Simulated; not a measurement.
# LiScSiO4: properties at the relaxed cell

An exercise on one series of results from a longer session: the logs are not shown, and one member is left open.

Computed with an electronic-structure code (DFT PBEsol, scalar-relativistic, plane waves, PAW, unless a step's input says otherwise).

1 further run of the same task is left out (set aside as unsound or not needed).

### Starting point

The structure is orthorhombic, space group Pnma (No. 62). Conventional cell: a = 10.416 Å, b = 5.953 Å, c = 4.807 Å, α = 90.00°, β = 90.00°, γ = 90.00°. Around Li (site symmetry -1) lie 6 O at 2.12 to 2.24 Å and 2 Si at 2.74 Å. Sc (site symmetry m) is surrounded by 6 O at 2.05 to 2.17 Å. Si (site symmetry m) has 4 O at 1.61 to 1.66 Å and 2 Li at 2.74 Å in its first shell of neighbours. O (site symmetry 1) is surrounded by 1 Si at 1.66 Å and 2 Sc at 2.08 to 2.17 Å and 1 Li at 2.24 Å. O (site symmetry m) is surrounded by 1 Si at 1.61 Å and 1 Sc at 2.12 Å and 2 Li at 2.12 Å. Around O (site symmetry m) lie 1 Si at 1.63 Å and 1 Sc at 2.05 Å and 2 Li at 2.15 Å.

As a file:

```
CELL_PARAMETERS angstrom
10.41583 0.00000 0.00000
0.00000 5.95308 0.00000
0.00000 0.00000 4.80695
ATOMIC_POSITIONS crystal
Li 0.00000 0.00000 0.00000
Li 0.50000 0.00000 0.50000
Li 0.00000 0.50000 0.00000
Li 0.50000 0.50000 0.50000
Sc 0.77413 0.25000 0.50399
Sc 0.27413 0.25000 0.99601
Sc 0.22587 0.75000 0.49601
Sc 0.72587 0.75000 0.00399
Si 0.90900 0.75000 0.56505
Si 0.09100 0.25000 0.43495
Si 0.40900 0.75000 0.93495
Si 0.59100 0.25000 0.06505
O 0.33094 0.53837 0.78463
O 0.66906 0.46163 0.21537
O 0.83094 0.53837 0.71537
O 0.33094 0.96163 0.78463
O 0.16906 0.03837 0.28463
O 0.09966 0.25000 0.77000
O 0.16906 0.46163 0.28463
O 0.66906 0.03837 0.21537
O 0.90034 0.75000 0.23000
O 0.59966 0.25000 0.73000
O 0.55274 0.75000 0.80233
O 0.40034 0.75000 0.27000
O 0.05274 0.75000 0.69767
O 0.94726 0.25000 0.30233
O 0.44726 0.25000 0.19767
O 0.83094 0.96163 0.71537
```

It goes back to an entry of the Materials Project, which need not be the stable form.

It is the result of an earlier relaxation at this level (volume 10.65 Å³/atom; gap on the mesh: 4.74 eV).

The first run:

The input, input.yaml:

```yaml
crystal:
  lattice:
    - [10.3106094418, 0.0, 0.0]
    - [0.0, 5.892942301, 0.0]
    - [0.0, 0.0, 4.758394261]
  atoms:
    - { symbol: Li, position: [0.0, 0.0, 0.0] }
    - { symbol: Li, position: [0.5, 0.0, 0.5] }
    - { symbol: Li, position: [0.0, 0.5, 0.0] }
    - { symbol: Li, position: [0.5, 0.5, 0.5] }
    - { symbol: Sc, position: [0.7741338197, 0.25, 0.5039906113] }
    - { symbol: Sc, position: [0.2741338197, 0.25, 0.9960093887] }
    - { symbol: Sc, position: [0.2258661803, 0.75, 0.4960093887] }
    - { symbol: Sc, position: [0.7258661803, 0.75, 0.0039906113] }
    - { symbol: Si, position: [0.9089978014, 0.75, 0.565054671] }
    - { symbol: Si, position: [0.0910021986, 0.25, 0.434945329] }
    - { symbol: Si, position: [0.4089978014, 0.75, 0.934945329] }
    - { symbol: Si, position: [0.5910021986, 0.25, 0.065054671] }
    - { symbol: O, position: [0.3309416246, 0.5383740131, 0.7846271577] }
    - { symbol: O, position: [0.6690583754, 0.4616259869, 0.2153728423] }
    - { symbol: O, position: [0.8309416246, 0.5383740131, 0.7153728423] }
    - { symbol: O, position: [0.3309416246, 0.9616259869, 0.7846271577] }
    - { symbol: O, position: [0.1690583754, 0.0383740131, 0.2846271577] }
    - { symbol: O, position: [0.09965652, 0.25, 0.7700042192] }
    - { symbol: O, position: [0.1690583754, 0.4616259869, 0.2846271577] }
    - { symbol: O, position: [0.6690583754, 0.0383740131, 0.2153728423] }
    - { symbol: O, position: [0.90034348, 0.75, 0.2299957808] }
    - { symbol: O, position: [0.59965652, 0.25, 0.7299957808] }
    - { symbol: O, position: [0.5527392556, 0.75, 0.8023263291] }
    - { symbol: O, position: [0.40034348, 0.75, 0.2700042192] }
    - { symbol: O, position: [0.0527392556, 0.75, 0.6976736709] }
    - { symbol: O, position: [0.9472607444, 0.25, 0.3023263291] }
    - { symbol: O, position: [0.4472607444, 0.25, 0.1976736709] }
    - { symbol: O, position: [0.8309416246, 0.9616259869, 0.7153728423] }
basis:
  ecutwfc: 420
kpoints:
  mp_grid: { grid: [2, 4, 6] }
hamiltonian:
  xc: pbesol
scf:
  occupations: { method: gaussian, width: 0.02 }
output:
  forces: true
  stress: true
  eigenvalues: true
relax:
  adjacent_minimum: "off"
  f_tol: 0.01
  max_steps: 30
  cell: { stress_tol: 0.1, fix: [volume] }
```

Run with:

```console
$ dft run input.yaml --threads 8 --pin off --max-ram 22528MiB --backend cpu --events-out ev --progress --plain --runs-dir out
```

Steps of the session up to this table: The cell scaled to 0.97 of its volume; The cell scaled to 1.03 of its volume; Point at V/V0 = 0.94; Point at V/V0 = 1.06; Point at V/V0 = 0.91; Point at V/V0 = 1.10; Point at V/V0 = 0.88.

One table of the session follows, with a row left open; its other results are not shown here.

It belongs to the step «Fit of the equation of state». 

```
volume (Å³/atom)  energy above the lowest point (meV/atom)  pressure (GPa)  gap on the mesh (eV)
           9.368                                      63.8           17.81                  5.08
           9.687                                      33.9           12.28                  4.99
          10.006                                      14.3            7.56                  4.90
          10.326                                         ?               ?                     ?
          10.645                                       0.0           -0.01                  4.74
          10.964                                       3.2           -3.07                  4.64
          11.284                                      12.0           -5.70                  4.55
          11.710                                      31.2           -8.67                  4.42
```

**Question.** Estimate the row for volume (Å³/atom) = 10.326.

Worked estimate for «energy above the lowest point (meV/atom)». A straight line through the neighbours (10.006, 14.3) and (10.645, 0.0) gives 14.3 + (0.0 − 14.3) × (10.326 − 10.006) / (10.645 − 10.006) = 7.1; a parabola fitted to 4 rows on both sides gives 3.3.

**Answer.** energy above the lowest point (meV/atom): 3.4; pressure (GPa): 3.49; gap on the mesh (eV): 4.82. In «energy above the lowest point (meV/atom)» the line misses by +3.7 and the parabola by -0.1.

Wall-clock times with 28 atoms in the input, where recorded: PBEsol cell relaxation, 57 s on 8 threads of virtual AMD Turin (Zen 5); PBEsol fixed-volume relaxation (7 runs), 94 s to 3.3 min each on 8 threads of Intel Xeon at 2.5 GHz (Skylake/Cascade Lake). The times give a sense of scale, and aren't a controlled comparison. The hosts were shared with other jobs. The program was a development build.
